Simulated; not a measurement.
**WN: do energies and stresses tell the same story?**

Theory: DFT PBE, scalar-relativistic, plane waves, PAW.

Cutoff 420 eV; k points 16×16×16 on the computed 2-atom cell (Γ-centred); Gaussian smearing, width 0.10 eV; no spin polarisation.

Relaxed cell: Fm-3m, a = 4.352 Å, b = 4.352 Å, c = 4.352 Å, α = 90.00°, β = 90.00°, γ = 90.00°, 2 atoms in the primitive cell. Whether it is the stable form of this composition wasn't checked.

Energies at zero smearing and pressures from the stress tensor, at volumes with shape and atoms relaxed:
| V (Å³/atom) | E − E(first) (meV/atom) | P (GPa) |
| --- | --- | --- |
| 9.068 | 0.00 | 60.32 |
| 9.377 | -97.43 | 41.28 |
| 9.687 | -161.01 | 25.18 |
| 9.996 | -195.99 | 11.55 |
| 10.305 | -206.72 | 0.00 |
| 10.614 | -196.92 | -9.77 |
| 10.923 | -169.80 | -18.03 |
| 11.335 | -111.21 | -27.09 |

Q: Check P = −dE/dV between neighbouring volumes, and get the bulk modulus from the pressures alone.

A: With 1 eV/Å³ = 160.2 GPa:
```csv
middle V (Å³/atom),−ΔE/ΔV (GPa),mean P (GPa)
9.223,50.492,50.799
9.532,32.952,33.229
9.841,18.130,18.361
10.150,5.561,5.774
10.459,-5.079,-4.883
10.769,-14.054,-13.899
11.129,-22.773,-22.559
```

The two differ by 0.31 GPa at most. The mean of two end pressures misses the average over a step by about ΔV² P″/12, up to 0.26 GPa here; with that taken off 0.06 GPa remains. The stress is the derivative of the free energy, not of the energy at zero smearing, and with free energies 0.01 GPa remains. Around V = 10.305 Å³/atom, the two neighbours give B = −V ΔP/ΔV = 10.305 × 21.31 / 0.618 = 355.2 GPa, against B0 = 353.3 GPa from the Birch–Murnaghan fit of the energies.

Spin–orbit coupling is left out, which can shift energies with elements as heavy as these. Spin polarisation was left out, and a magnetic state may lie lower.

Cost: 9 runs of about 0.95 core-minutes in all, on Arm Neoverse V1 (shared hosts).